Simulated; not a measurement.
Al$_{2}$Os: strain energy, fitted

Al$_{2}$Os, I4/mmm, a = 3.155 Å, c = 8.297 Å. The structure is a Materials Project entry; whether it is the stable form wasn't checked. The program: PBEsol, PAW, 420 eV, Γ-centred 12×12×4 mesh on 6 atoms, Gaussian smearing 0.02 eV; no spin polarisation. Series: biaxial strain in the a-b plane, c and atoms relaxed; x is the strain in per cent. y is the free energy over the unstrained cell, V0 = 13.769 Å³/atom.

```
x (%) y (meV/atom)
 -4.5         73.76
 -3.0         32.15
 -1.5          7.89
  0.0          0.00
  1.5          7.32
  3.0         28.59
  4.5             ?
```

Fit y = c2 x² + c3 x³ to the other rows, turn c2 into a modulus, and predict the missing energy.

Least squares on the rows shown. y = 3.3668 x² − 0.062018 x³. In eV per unit strain² c2 is 33.67; M is the biaxial modulus (E = M V0 ε²): 33.67 × 160.2 / (13.769) = 392 GPa. At x = 4.5 the fit asked for gives 62.53 meV/atom. The run gave 62.51 meV/atom, so the fit is 0.02 meV/atom too high, within the rms miss on the fitted rows (0.10 meV/atom).

Spin–orbit coupling is left out, which can shift energies with elements as heavy as these.

Cost: 12 of the runs behind this (inputs of 6 atoms) took 13 to 61 s of wall time each (median 40 s), on one thread (processor not recorded). For example: PBEsol single point, 13 s; PBEsol cell relaxation (6 runs), 50 to 61 s each. Each time covers all that its run computed. The program was a development build.
